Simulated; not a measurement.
# AlAu2 under changes of volume

One of the cells (16.388 Å³/atom); the others are scaled copies at fixed shape and fractional positions:

```
Au Al
1.0
    -1.67151    1.67151    4.39908
     1.67151   -1.67151    4.39908
     1.67151    1.67151   -4.39908
Au Al
2 1
Direct
  0.34373 0.34373 0.00000
  0.65627 0.65627 0.00000
  0.00000 0.00000 0.00000
```

The cell comes from a database or a generator and needn't be the stable form of this composition.

| Item | Value |
| --- | --- |
| Program | unnamed code |
| Functional | r2SCAN |
| Potentials or basis | all-electron LAPW, scalar-relativistic |
| Cutoff | 257 eV (chosen from the basis error) |
| Basis error allowed | 0.002 eV/atom |
| k mesh | 11 × 11 × 11 |
| Occupations | fermi-dirac, width 0.05 eV |
| Spin | no spin polarisation |

| volume (Å³/atom) | energy over the lowest point (meV/atom) | pressure (GPa) | largest force (eV/Å) |
| --- | --- | --- | --- |
| 15.405 | 31.60 | 11.1 | 0.119 |
| 15.732 | ? | ? | ? |
| 16.060 | 3.16 | 3.2 | 0.043 |
| 16.388 | 0.00 | 0.0 | 0.007 |
| 16.716 | 3.03 | -2.8 | 0.025 |
| 17.043 | 11.50 | -5.3 | 0.055 |
| 17.371 | 24.69 | -7.5 | 0.083 |

Problem. What does the run at 15.732 Å³/atom give?

Solution. Energy over the lowest point 13.37 meV/atom; pressure 6.9 GPa; largest force 0.080 eV/Å.

Worked out: A Birch-Murnaghan fit of order 3 (a polynomial in V^(-2/3)) to the other rows has its minimum at 16.38 Å³/atom with B0 = V·E''(V) = 151 GPa and B' = 5.6 at fixed shape and positions, which overstates the stiffness. It gives 13.38 meV/atom at 15.732 Å³/atom, against the run's 13.37, and -dE/dV = 6.9 GPa, against 6.9.

Energies are extrapolated to zero smearing.

Timing: 6 timed runs behind this (r2SCAN single point; inputs of 3 atoms) took 18 to 20 s of wall time each (median 19 s), on 2 threads of AMD EPYC 9R45 (Zen 5). Launch command: `dft run input.yaml --threads 2 --pin off --max-ram 8192MiB --backend cpu --events-out ev --progress --plain --runs-dir out`. The hosts were shared, so the times are rough. The program was a development build.
